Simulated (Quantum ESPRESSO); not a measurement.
**HgSe: equation of state with PBE**

Crystal: HgSe.

```
Hg Se
1.0
     0.00000    2.90461    2.90461
     2.90461    0.00000    2.90461
     2.90461    2.90461    0.00000
Hg Se
1 1
Direct
  0.00000 0.00000 0.00000
  0.50000 0.50000 0.50000
```

Measurements of this composition are mostly on another form, of space group No. 216.

```
Program             : Quantum ESPRESSO 7.5
Task                : equation of state
Functional          : PBE
Potentials or basis : SSSP 1.3 efficiency PBE
Cutoff              : 816 eV
Density cutoff      : 5987 eV
k mesh              : 8 × 8 × 8
Occupations         : fermi-dirac, width 0.05 eV
Spin                : no spin polarisation
Mixing beta         : 0.5
Most SCF iterations : 120
SCF threshold       : 4e-10 Ry
```

* Equilibrium volume: 24.26 Å³/atom
* Bulk modulus: 58 GPa
* Pressure derivative of the bulk modulus: 5.3

Energy against volume, from the lowest point:
```csv
volume (Å³/atom),energy (meV/atom)
23.035,11.98
23.525,3.83
24.015,0.01
24.506,0.00
24.996,3.34
25.486,9.64
25.976,18.53
```

All runs of the series together: 3.8 min on 1 thread of AMD EPYC 7R13 Processor (Zen 3), on a shared host.

The run has no spin-orbit coupling, so splittings on Hg are missing.
